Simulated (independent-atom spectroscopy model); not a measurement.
## NaSi₂N₃: electron backscattering and penetration

Material: NaSi₂N₃, density 3.168 g/cm³ (from a cell in the Crystallography Open Database). Monte Carlo simulation with 6000 electron tracks, free-atom Dirac elastic cross sections and the Joy-Luo stopping power; no straggling, secondaries or channelling.

Beam tilt 0° from the normal.

```csv
beam (keV),backscatter coefficient,mean exit energy / beam energy,depth holding 99 % of tracks (nm),median deposition depth (nm),radius holding 90 % of exits (nm)
2,0.14,0.60,58,22,32
5,0.14,0.61,250,98,150
25,0.10,0.59,4000,1600,2500
```

Run: 1.1 s of CPU time on 1 thread of Intel(R) Xeon(R) Processor @ 2.60GHz (shared host), peak memory 0.87 GiB.
